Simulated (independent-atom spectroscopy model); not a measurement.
Calculated for a thin film: kinematic factor at the mean atomic weight, Rutherford cross section in the laboratory frame with L'Ecuyer screening, area = atoms × cross section. Energy loss, isotope splitting and nuclear resonances are left out, resolution is ideal, and atoms about as light as the ion give no peak. Conditions: 2 MeV ⁴He ions, scattering angle 170°.

Question: Every element of the compound shows at least one peak. Which elements are present, and in what ratio?

```
energy (keV)  relative intensity
         725                 7.6
         995                45.9
        1194                29.2
        1215               100.0
```

In this model the signal per atom, relative to the largest, is 0.227 for the peak at 725, 0.459 for the peak at 995, 0.877 for the peak at 1194, 1.00 for the peak at 1215.

Answer: Na₃PS₃O. Assignments: 725 O, 995 Na, 1194 P, 1215 S. Intensity over signal per atom gives O 7.6/0.227 ≈ 33, Na 45.9/0.459 ≈ 100, P 29.2/0.877 ≈ 33, S 100.0/1.00 ≈ 100, in the ratio 1 : 3 : 1 : 3.
